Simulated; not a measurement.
InRh: band structure with LDA

Crystal: InRh.

```
In Rh
1.0
     3.19600    0.00000    0.00000
     0.00000    3.19600    0.00000
     0.00000    0.00000    3.19600
In Rh
1 1
Direct
  0.50000 0.50000 0.50000
  0.00000 0.00000 0.00000
```

- Program: an electronic-structure code
- Task: band structure
- Functional: LDA
- Potentials or basis: all-electron LAPW, scalar-relativistic
- Cutoff: 263 eV (chosen from the basis error)
- Basis error allowed: 0.001 eV/atom
- k mesh: 8 × 8 × 8
- Occupations: fermi-dirac, width 0.05 eV
- Spin: no spin polarisation

| Quantity | Value |
| --- | --- |
| Pressure | -5.8 GPa |
| Band gap along the path | none (metal or under the smearing width) |

Levels at the corners of the path, in eV from the Fermi level:
```csv
point,band 21,band 22,band 23,band 24,band 25,band 26,band 27,band 28
Γ,-3.39,-1.22,-1.22,-1.22,4.50,4.50,4.50,10.77
X,-3.41,-2.64,-2.64,-1.34,0.02,10.22,10.67,10.67
M,-2.36,-2.36,-1.79,-1.79,-0.53,2.86,3.58,9.82
Γ,-3.39,-1.22,-1.22,-1.22,4.50,4.50,4.50,10.77
R,-4.80,-0.47,-0.47,0.06,4.32,4.32,4.32,5.68
X,-3.41,-2.64,-2.64,-1.34,0.02,10.22,10.67,10.67
```

Wall time 14 s on 1 thread of Intel(R) Xeon(R) Processor @ 2.70GHz (shared host), peak memory 0.35 GiB.

Caveat: spin-orbit coupling is left out, which moves the levels of the heavy elements.
